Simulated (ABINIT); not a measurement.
Write the native input for ABINIT 10.8.3 (patched build) that does the following.

| Item | Value |
| --- | --- |
| Task | single point |
| Functional | PBE0 |
| Potentials or basis | SPMS NC PBE v1.0 |
| Cutoff | 952 eV |
| k mesh | 3 × 3 × 3 |
| Occupations | fermi-dirac, width 0.05 eV |
| Spin | no spin polarisation |
| Share of exact exchange | 0.25 |
| Most SCF steps | 60 |

ZrO2:

```
Zr O
1.0
     0.00000    2.54507    2.54507
     2.54507    0.00000    2.54507
     2.54507    2.54507    0.00000
Zr O
1 2
Cartesian
  0.0000 0.0000 0.0000
  3.8176 3.8176 3.8176
  1.2725 1.2725 1.2725
```

Measurements of this composition are mostly on another form, of space group No. 14.

One way to write it, as run:

run.abi

```
# Pseudopotentials
pp_dirpath "./"
pseudos "40_Zr_12_2.0_2.5_pbe_n_v1.0.psp8, 08_O_6_1.2_1.4_pbe_n_v1.0.psp8"

# Structure
acell 3.5992763378 3.5992763378 3.5992763378 Angstrom
rprim
     0.0000000000     0.7071067812     0.7071067812
     0.7071067812     0.0000000000     0.7071067812
     0.7071067812     0.7071067812     0.0000000000
ntypat 2
znucl 40 8
natom 3
typat 1 2 2
xred
     0.0000000000     0.0000000000     0.0000000000
     0.7500000000     0.7500000000     0.7500000000
     0.2500000000     0.2500000000     0.2500000000

# Plane-wave basis
ecut 35.0

# k points
kptopt 1
ngkpt 3 3 3
nshiftk 1
shiftk 0.0 0.0 0.0

# Exchange and correlation
ixc 41
hyb_mixing 0.25

# Bands and occupations
nband 16
occopt 3
tsmear 0.05 eV

# SCF cycle
nstep 60
toldfe 1.0e-7

# Output
iomode 3
prtwf 0
prtden 0
prteig 0
prtebands 0
enunit 2
```

Potentials or basis: SPMS NC PBE v1.0.

Run with:

```console
$ mpirun --bind-to none -np 4 abinit run.abi > log 2>&1
```

Results of the run:

```
Band gap on the k mesh                                : 6.33 eV, direct
Valence electrons inside the program's atomic spheres : Zr 8.16; O 6.39
```

Caveat: the k mesh is coarse (spacing up to 0.71 Å⁻¹), so the values aren't converged, least of all with exact exchange; exact exchange is summed on a coarse mesh, which widens gaps by tenths of an eV.

Run time: 5.1 min on 4 MPI ranks on Arm Neoverse V1 (shared host), peak memory 0.4 GiB a rank.
